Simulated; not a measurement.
NaIn: pressure against volume, fitted

```xyz
4
Lattice="0.0000 3.6660 3.6660 3.6660 0.0000 3.6660 3.6660 3.6660 0.0000" Properties=species:S:1:pos:R:3 pbc="T T T"
Na    0.0000    0.0000    0.0000
Na    1.8330    1.8330    1.8330
In    3.6660    3.6660    3.6660
In    5.4990    5.4990    5.4990
```

Atom numbers follow the list: Na1, Na2, In3, In4.

The cell is COD entry 1538895, as deposited and not checked against the literature; nothing was relaxed.

No spin–orbit coupling, which matters for the heavy atoms here.

Level of theory: DFT, PBEsol, all-electron LAPW, scalar-relativistic.

Settings: a Γ-centred 9×9×9 k mesh, Fermi–Dirac smearing of 0.08 eV, basis error target 1 meV/atom, no spin polarisation.

The cell is scaled evenly. Fractional coordinates are held (clamped ions).

```
V (Å³/atom)  P (GPa)
     23.157     1.64
     23.649     0.96
     24.142     0.36
     24.388     0.08
     24.635    -0.18
     24.881    -0.43
     25.127    -0.66
     25.620    -1.09
```

(1) Fit a third-order Birch–Murnaghan curve to the pressures.

(2) Predict the pressure at the withheld volume, 26.113 Å³/atom.

## Answers

(1) P = (3B0/2)(y^(7/2) − y^(5/2))[1 + (3/4)(B0′ − 4)(y − 1)] with y = (V0/V)^(2/3) fits within 0.01 GPa for V0 = 24.463 Å³/atom, B0 = 26.3 GPa and B0′ = 4.68.

(2) There y = 0.9574, so the fit gives -1.47 GPa; the run gave -1.47 GPa.

Time and hardware: 9 timed runs behind this (inputs of 4 atoms) took 33 to 70 s of wall time each (median 33 s), on one thread of Arm Neoverse V1. Launch command: `dft run input.yaml --threads 1 --pin off --max-ram 4096MiB --backend cpu --events-out ev --progress --plain --runs-dir out`. The hosts were shared, so the times are rough. The program was a development build.
